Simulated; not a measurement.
A plane-wave DFT run (scalar-relativistic PAW potentials unless the input names others): input and command.

```yaml
crystal:
  lattice:
    - [1.4624173704, -3.9183625959, 0.0]
    - [1.4624173704, 3.9183625959, 0.0]
    - [0.0, 0.0, 2.914168791]
  atoms:
    - { symbol: Cr, position: [0.8547344154, 0.1452655846, 0.25] }
    - { symbol: Cr, position: [0.1452655846, 0.8547344154, 0.75] }
    - { symbol: B, position: [0.5645764167, 0.4354235833, 0.25] }
    - { symbol: B, position: [0.4354235833, 0.5645764167, 0.75] }
  symmetry: { detect: false }
basis:
  ecutwfc: 420
  ecutrho_ratio: 8
kpoints:
  mp_grid: { grid: [16, 16, 14] }
hamiltonian:
  xc: pbe
scf:
  occupations: { method: gaussian, width: 0.1 }
output:
  forces: true
  eigenvalues: true
  stress: true
```

```bash
dft run input.yaml --threads 1 --pin off --max-ram 2560MiB --backend cpu --events-out ev --progress --plain --runs-dir out
```

Abridged log:
```
Basis set: ecut = 420 eV, 625 PW (Γ), exchange–correlation on 80×80×60 points (8 copies of the dense FFT grid, shifted against one another)
Bands: 21, of which v1, the nominal top of the filled ones, is band 17 counted from 1 (16 counted from 0)
Symmetry: 1 space group operations
k-points: 1796 of 3584 (time reversal used)
SCF iter   1: F=—  HF=-7069.440936 eV  |F-HF|=—  |Δ(HF+E_count)|=         —  Δρ=5.60e-3  dr2=4.64e-3  ethr=1.77e-3  ⟨swp⟩=4.3  Hψ=140357  notcnv=0
SCF iter   2: F=—  HF=-7069.439906 eV  |F-HF|=—  |Δ(HF+E_count)|=   1.03e-3  Δρ=2.46e-3  dr2=1.08e-3  ethr=1.36e-5  ⟨swp⟩=2.1  Hψ=64219  notcnv=0
SCF iter   3: F=—  HF=-7069.439913 eV  |F-HF|=—  |Δ(HF+E_count)|=   6.78e-6  Δρ=6.15e-4  dr2=1.25e-4  ethr=3.17e-6  ⟨swp⟩=2.7  Hψ=58871  notcnv=0
SCF iter   4: F=—  HF=-7069.439902 eV  |F-HF|=—  |Δ(HF+E_count)|=   1.15e-5  Δρ=1.43e-4  dr2=5.63e-6  ethr=3.66e-7  ⟨swp⟩=2.0  Hψ=52848  notcnv=0
SCF iter   5: F=—  HF=-7069.439893 eV  |F-HF|=—  |Δ(HF+E_count)|=   8.71e-6  Δρ=6.11e-5  dr2=1.12e-6  ethr=1.66e-8  ⟨swp⟩=2.6  Hψ=66424  notcnv=0
SCF iter   6: F=—  HF=-7069.439893 eV  |F-HF|=—  |Δ(HF+E_count)|=   2.21e-7  Δρ=2.15e-5  dr2=1.50e-7  ethr=3.29e-9  ⟨swp⟩=2.1  Hψ=49565  notcnv=0
SCF iter   7: F=-7069.439893 eV  HF=-7069.439893 eV  |F-HF|=9.63e-9  |Δ(HF+E_count)|=   3.33e-8  Δρ=5.56e-6  dr2=1.24e-8  ethr=2.94e-10  ⟨swp⟩=4.2  Hψ=114387  notcnv=0
SCF 1 converged in 7 iterations: F = -7069.439893 eV  dr2 = 1.24e-8
SCF converged after 7 iterations
Free energy (F): -7069.439893 eV
Harris-Foulkes:  -7069.439893 eV  (|F-HF|=9.63e-9)
Internal energy: -7069.426597 eV  (E = F + TS)
E sigma→0 (E₀):  -7069.433245 eV
Entropy (-TS):   -0.013296 eV (-3.324 meV/atom)
Fermi energy:    18.235121 eV
--- Forces (eV/Å), atoms counted from 1 ---
  atom   1  Cr     0.00000005     0.00092393     0.00000004
  atom   2  Cr    -0.00000001    -0.00092387    -0.00000004
  atom   3  B     -0.00000004    -0.00008995     0.00000012
  atom   4  B      0.00000000     0.00008987    -0.00000012
--- Stress (GPa, compression-positive) ---
       -0.022166       0.000000       0.000000
        0.000000      -0.009424       0.000000
        0.000000       0.000000      -0.009335
  P = ⅓ Tr σ = -0.0136 GPa (-0.136 kbar)
```

Apart from outputs and empty bands, the input differs from a reference run on usual settings in basis.ecutrho_ratio: not typed → 8; crystal.symmetry: not typed → {"detect": false}. The reference, at the same geometry, gave pressure -0.01 GPa, largest force 0.001 eV/Å, no gap on the mesh. This run converged in 7 SCF iterations with an energy at zero smearing within 0.01 meV/atom of the reference's, pressure -0.01 GPa, largest force 0.001 eV/Å, no gap on the mesh.

Time: 2 min on 1 thread of Arm Neoverse V1, with other jobs on the host, peak memory 1.4 GiB.